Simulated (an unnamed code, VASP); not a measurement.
AgI: VASP beside the unnamed code

```xyz
2
Lattice="0.0000 3.0215 3.0215 3.0215 0.0000 3.0215 3.0215 3.0215 0.0000" Properties=species:S:1:pos:R:3 pbc="T T T"
I     3.0215    3.0215    3.0215
Ag    0.0000    0.0000    0.0000
```

Change from the starting cell: volume scaled by 0.94.

Alike in both runs: task single point; functional PBEsol; k mesh 8 × 8 × 8; occupations fermi-dirac, width 0.05 eV; no spin polarisation.

|  | VASP | unnamed code |
| --- | --- | --- |
| version | VASP 6.6.1 | unnamed code |
| potentials or method | VASP PAW PBE potentials, release 64 (I, Ag) | unnamed-code PAW |
| plane-wave cutoff (eV) | 520 | 420 |
| valence electrons in the cell | 18 | 36 |

|  | VASP | unnamed code | unnamed code less VASP |
| --- | --- | --- | --- |
| gap on the k mesh at the Fermi level (eV) | 0.46 | 0.46 | +0.001 |
| least direct gap on the mesh (eV) | 2.36 | 2.36 | +0.001 |
| pressure (GPa) | -1.3 | -1.3 | +0.04 |

The two sets of potentials don't hold the same shells in valence.

Caveats: spin-orbit coupling is left out, which moves the levels of the heavy elements; the PAW data sets were made with another functional, which shifts forces and pressure a little (VASP); the PAW data sets come from PBE, with cores solved anew for the run's functional, which leaves a small shift of forces and pressure (unnamed code). A k mesh can miss the band edges.

Cost of the runs:

- unnamed code: 0.96 s of wall time on 2 threads of an Intel Xeon Platinum 8488C (Sapphire Rapids), started by `dft run input.yaml --threads 2 --pin off --max-ram 5632MiB --backend cpu --events-out ev --progress --plain --runs-dir out`.

Each time is that of a single run on a host shared with other jobs, which can slow it. A time includes anything else that the run computed. The unnamed code was a development build.
